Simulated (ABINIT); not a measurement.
Pb: equation of state with rPW86PBE

Crystal: Pb.

```
Pb
1.0
     0.00000    2.47502    2.47502
     2.47502    0.00000    2.47502
     2.47502    2.47502    0.00000
Pb
1
Direct
  0.00000 0.00000 0.00000
```

* Program: ABINIT 10.8.3 (patched build)
* Task: equation of state
* Functional: rPW86PBE
* Potentials or basis: JTH PAW PBE v2.0 sp
* Cutoff: 408 eV
* k mesh: 9 × 9 × 9
* Occupations: fermi-dirac, width 0.05 eV
* Spin: no spin polarisation

```yaml
Equilibrium_volume: "34.27 Å³/atom (rough: see the caveat)"
Bulk_modulus: 33 GPa (rough)
```

Energy against volume, from the lowest point:
| volume (Å³/atom) | energy (meV/atom) |
| --- | --- |
| 28.503 | 133.47 |
| 29.110 | 98.52 |
| 29.716 | 69.41 |
| 30.323 | 45.56 |
| 30.929 | 26.37 |
| 31.535 | 11.32 |
| 32.142 | 0.00 |

Run time: 42 s on 1 thread of Arm Neoverse V1 (shared host), peak memory 0.13 GiB.

Caveat: pressures at fixed basis lie under the slope of the energies; the minimum lies near or beyond the end of the volumes run; the PAW data sets were made with another functional, which shifts forces and pressure a little; this set keeps more shells in the core, which shifts pressures and gaps. Spin-orbit coupling is left out, which matters for the levels of Pb.
